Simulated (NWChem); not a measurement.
This NWChem 7.2.2 run on HfSeS needs a look.

run.py

```python
from ase.io import read
from ase.calculators.nwchem import NWChem

atoms = read("HfSeS.cif")
atoms.calc = NWChem(
    label="nwchem",
    theory="pspw",
    memory="1800 mb",
    center=False, autosym=False, autoz=False,
    nwpw={
        "simulation_cell": {
                "ngrid": "12 12 18"
        },
        "xc": "hse-grimme3",
        "cutoff": "5.0",
        "ewald_ncut": "8",
        "ewald_rcut": "3.0",
        "pseudopotentials": "\n    Hf library HGH_LDA\n    S library HGH_LDA\n    Se library HGH_LDA\n  end",
        "odft": None,
        "mult": "1",
        "cg": "grassman",
        "loop": "10 6",
        "tolerances": "1e-08 1e-08",
        "virtual": "4"
    },
    set={},
)
energy = atoms.get_potential_energy()
forces = atoms.get_forces()
print(f"energy {energy:.6f} eV")
for a, f in zip(atoms, forces):
    print(f"{a.symbol:2s} {f[0]:10.5f} {f[1]:10.5f} {f[2]:10.5f}")
```

HfSeS.cif

```cif
data_HfSeS
_cell_length_a 3.70204077
_cell_length_b 3.70204077
_cell_length_c 6.28316129
_cell_angle_alpha 90.00000000
_cell_angle_beta 90.00000000
_cell_angle_gamma 120.00000000
_space_group_name_H-M_alt 'P3m1'
_space_group_name_Hall 'P 3 -2"'
_space_group_IT_number 156
loop_
_space_group_symop_operation_xyz
'x,y,z'
'-y,x-y,z'
'-x+y,-x,z'
'-y,-x,z'
'-x+y,y,z'
'x,x-y,z'
loop_
_atom_site_label
_atom_site_type_symbol
_atom_site_symmetry_multiplicity
_atom_site_Wyckoff_symbol
_atom_site_fract_x
_atom_site_fract_y
_atom_site_fract_z
_atom_site_occupancy
Hf1 Hf 1 a 0.0000000000 0.0000000000 0.9881210900 1
Se1 Se 1 b 0.3333333333 0.6666666667 0.2424842600 1
S1 S 1 c 0.6666666667 0.3333333333 0.7693946500 1
```

Potentials or basis: NWChem's HGH_LDA library.

Command:

```bash
$ ASE_NWCHEM_COMMAND="nwchem PREFIX.nwi > PREFIX.nwo" python run.py
```

Output:

```text
[0] ARMCI Warning: Freed 1 leaked allocations
[0] ARMCI Warning: Freed 1 leaked allocations
energy -3290.603471 eV
Hf   -0.11971   -0.14496   82.21627
Se   -0.09220   -0.27058 -152.64466
S     0.90148    1.48363  -85.95312
```

Q: Diagnose the run.

A: The calculation stopped without meeting its thresholds. The input holds a flaw that was put in on purpose: cutoff far too low (cutoff = 5 hartree).

Time and hardware: the NWChem run behind this lasted 22 s of wall time on one thread of Arm Neoverse V1. The host was shared with other jobs, which can slow a run.
